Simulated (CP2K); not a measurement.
Runs of CP2K 2026.2 on HfTc. It takes space group Pm-3m (No. 221, cubic). The conventional cell has a = 3.270 Å, b = 3.270 Å, c = 3.270 Å, α = 90.00°, β = 90.00°, γ = 90.00°. Hf (site symmetry m-3m) is surrounded by 8 Tc at 2.83 Å. Around Tc (site symmetry m-3m) lie 8 Hf at 2.83 Å. 

```tsv
level	cutoff radius of the dispersion sum (A)	gap on the mesh (eV)	pressure (GPa)
BLYP+D3(BJ)	20	none	(a)
BLYP	-	none	5.2
BLYP+D3(BJ)+ATM	20	none	-7.1
BLYP+D3	20	none	-6.4
BLYP+D4	20	none	(b)
```

Alike in all rows: task single point; potentials or basis GTH_POTENTIALS Hf GTH-PBE-q12, Tc GTH-PBE-q15; TZVP-MOLOPT-PBE-GTH basis; no spin polarisation; cell as given; k mesh 8 × 8 × 8; smearing fermi-dirac 0.05 eV.

Q: Estimate the missing entries.

A: (a) -7.7; (b) -1.3.

Caveats: the potentials were made for another functional, which shifts forces and pressure; the basis of atomic orbitals isn't converged, which shifts pressures, moduli and gaps; pairwise dispersion overbinds metals, which lowers pressure and volume (some runs).

A k mesh can miss the band edges, and the runs leave out spin-orbit coupling on Hf, Tc.

A gap of «none» marks a metal or a gap under the smearing width.

Cost: 5 timed runs behind this (inputs of 2 atoms) needed 60 to 71 s of wall time each (median 61 s), on one thread of Arm Neoverse V2. Among them: BLYP single point, 60 s; BLYP+D4 single point, 61 s; BLYP+D3 single point, 61 s; BLYP+D3(BJ) single point, 63 s. This isn't a like-for-like benchmark. The hosts were shared with other jobs.
